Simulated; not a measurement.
The system is BaMn2P2.

```
Ba Mn P
1.0
    -2.01850    2.01850    6.53050
     2.01850   -2.01850    6.53050
     2.01850    2.01850   -6.53050
Ba Mn P
1 2 2
Direct
  0.00000 0.00000 0.00000
  0.25000 0.75000 0.50000
  0.75000 0.25000 0.50000
  0.64300 0.64300 0.00000
  0.35700 0.35700 0.00000
```

```yaml
Program: an electronic-structure code
Task: relaxation of cell and atoms
Functional: PBE
Potentials_or_basis: built-in PAW
Cutoff: "420 eV (not typed: the program's choice for these potentials)"
k_mesh: 9 × 9 × 9
Occupations: fermi-dirac, width 0.05 eV
Spin: collinear spin, ferromagnetic start
Starting_moments: "[0.0, 4.0, 4.0, 0.0, 0.0] μB"
```

At the start: volume 21.29 Å³/atom.

Question: Where does the relaxation end?

Answer: It ends after 7 steps and the volume is 18.54 Å³/atom (-12.9 %); space group I4/mmm (No. 139, to 0.05 Å); moment 2.92 μB per cell.

Step by step:
| step | energy change (eV) | largest force (eV/Å) | volume (Å³) |
| --- | --- | --- | --- |
| 1 | 0.0000 | 1.4266 | 106.43 |
| 2 | -0.6537 | 1.1876 | 95.81 |
| 3 | -0.6651 | 1.2189 | 90.88 |
| 4 | -0.8284 | 0.0261 | 92.94 |
| 5 | -0.8289 | 0.0086 | 92.69 |
| 6 | -0.8289 | 0.0012 | 92.71 |
| 7 | -0.8273 | 0.0011 | 92.71 |

Final structure:
```
CELL_PARAMETERS angstrom
-1.89900 1.89900 6.42734
1.89900 -1.89900 6.42734
1.89900 1.89900 -6.42734
ATOMIC_POSITIONS crystal
Ba 0.00000 0.00000 0.00000
Mn 0.25000 0.75000 0.50000
Mn 0.75000 0.25000 0.50000
P 0.65230 0.65230 0.00000
P 0.34770 0.34770 0.00000
```

Caveat: the plane-wave basis is chosen anew once the cell has moved, so the energies of steps on either side of that aren't comparable; the volume moved by -13 % from the deposited cell, more than functionals usually miss; only a ferromagnetic start was run, and an antiferromagnetic order may lie lower in energy.

Cost: the PBE cell relaxation behind this (5 atoms in its input) took 5.9 min of wall time on 2 threads of Intel Xeon at 2.5 GHz (Skylake/Cascade Lake), with a peak memory of 0.73 GiB. Command: `dft run input.yaml --threads 2 --pin off --max-ram 5632MiB --backend cpu --events-out ev --progress --plain --runs-dir out`. The host was shared, and the program was a development build.
